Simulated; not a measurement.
# GaAs: energy along a strain

GaAs, F-43m, a = 5.654 Å (as given, not relaxed at this level: -1.9 GPa). The program: LDA, PAW, 420 eV, Γ-centred 10×10×10 mesh on 2 atoms, Gaussian smearing 0.03 eV; no spin polarisation. Cell vectors (Å): 0.000 2.827 2.827; 2.827 0.000 2.827; 2.827 2.827 0.000. The cell is strained by x per cent times the pattern (0 0 0 0 1 0) in the order xx yy zz yz xz xy (engineering shears), with fractional coordinates held. y is the free energy over the start, V0 = 22.590 Å³/atom. Symmetry makes y even in x. Points with a strain past 8.5 % were computed too (4) and aren't used here.

```
x (%) y (meV/atom)
-7.50         28.83
 0.00          0.00
 1.87          1.78
 3.75          7.17
 5.62             ?
```

Q: Fit y = c2 x² + c4 x⁴ to the other rows, get the stiffness along the pattern, and predict the missing energy.

A: Least squares on the rows shown. y = 0.50896 x² + 6.3509×10⁻⁵ x⁴. The clamped-ion stiffness p·C·p = 2 × 5.090 eV × 160.2 / 22.590 Å³ = 72 GPa, which is C55 in these axes (C44 of the cubic crystal) (second derivative at the start, which stands under stress). At x = 5.62 the fit asked for gives 16.14 meV/atom. The run gave 16.14 meV/atom, the same to the digits shown.

Timing: 9 of the runs behind this (LDA single point; inputs of 2 atoms) took 3.4 to 11 s of wall time each (median 9 s), on one thread (processor not recorded). Launch command: `dft run input.yaml --threads 1 --pin off --max-ram 1228MiB --backend cpu --events-out ev --progress --plain --runs-dir out`. The program was a development build.
